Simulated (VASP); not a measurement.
Set up this calculation in VASP 6.6.1, as the native input.

| Quantity | Value |
| --- | --- |
| Task | relaxation of cell and atoms |
| Functional | PBE |
| Dispersion | D3(BJ) |
| Potentials or basis | VASP PAW PBE potentials, release 64 (S, W_sv) |
| Cutoff | 600 eV |
| k mesh | 12 × 12 × 1 |
| Occupations | gaussian, width 0.03 eV |
| Spin | no spin polarisation |
| Further INCAR settings | ALGO = Normal; EDIFF = 1e-07; IBRION = 2; EDIFFG = -0.005; NSW = 90; ISIF = 3 |

The structure of WS2 lies in POSCAR:

```
WS2                                     
1.0
    3.1560364045      0.0000000000      0.0000000000
   -1.5780182022      2.7332076976      0.0000000000
    0.0000000000      0.0000000000     33.6250000000
  S               W             
     6     3
Direct
     0.3333333300000021    0.6666666699999979    0.2723164707806747
     0.3333333300000021    0.6666666699999979    0.3660331852497450
     0.6666666699999979    0.3333333300000021    0.4531822363330218
     0.6666666699999979    0.3333333300000021    0.5468177636669782
     0.3333333300000021    0.6666666699999979    0.6339668147502548
     0.3333333300000021    0.6666666699999979    0.7276835292193254
     0.6666666699999979    0.3333333300000021    0.3191977910351368
     0.3333333300000021    0.6666666699999979    0.5000000000000000
     0.6666666699999979    0.3333333300000021    0.6808022089648630
```

The input as run:

INCAR

```
PREC = Accurate
ENCUT = 600
EDIFF = 1E-7
ISMEAR = 0
SIGMA = 0.03
LREAL = False
LASPH = True
NELM = 80
ALGO = Normal
ISIF = 3
LWAVE = False
LCHARG = False
GGA = PE
IVDW = 12
IBRION = 2
NSW = 90
EDIFFG = -0.005
LATTICE_CONSTRAINTS = .TRUE. .TRUE. .FALSE.
KPAR = 4
```

KPOINTS

```
Automatic mesh
0
Gamma
  12 12 1
```

Potentials or basis: VASP PAW PBE potentials, release 64 (S, W_sv).

Launch:

```bash
$ cat potpaw_PBE.64/S/POTCAR potpaw_PBE.64/W_sv/POTCAR > POTCAR
$ mpirun -np 4 vasp_std > vasp.out
```

Results of the run:

```json
{
  "Energy gained by relaxing": "0.0 meV/atom",
  "Ionic steps": "3",
  "Band gap on the k mesh": "1.15 eV, indirect (least direct gap 1.86 eV)",
  "Dispersion energy per atom": "-0.391 eV"
}
```

Caveat: spin-orbit coupling is left out, which moves the levels of the heavy elements.

It took 9.3 min on 4 MPI ranks on AMD EPYC 7R13 Processor (Zen 3), with other jobs on the host, peak memory 0.67 GiB a rank.
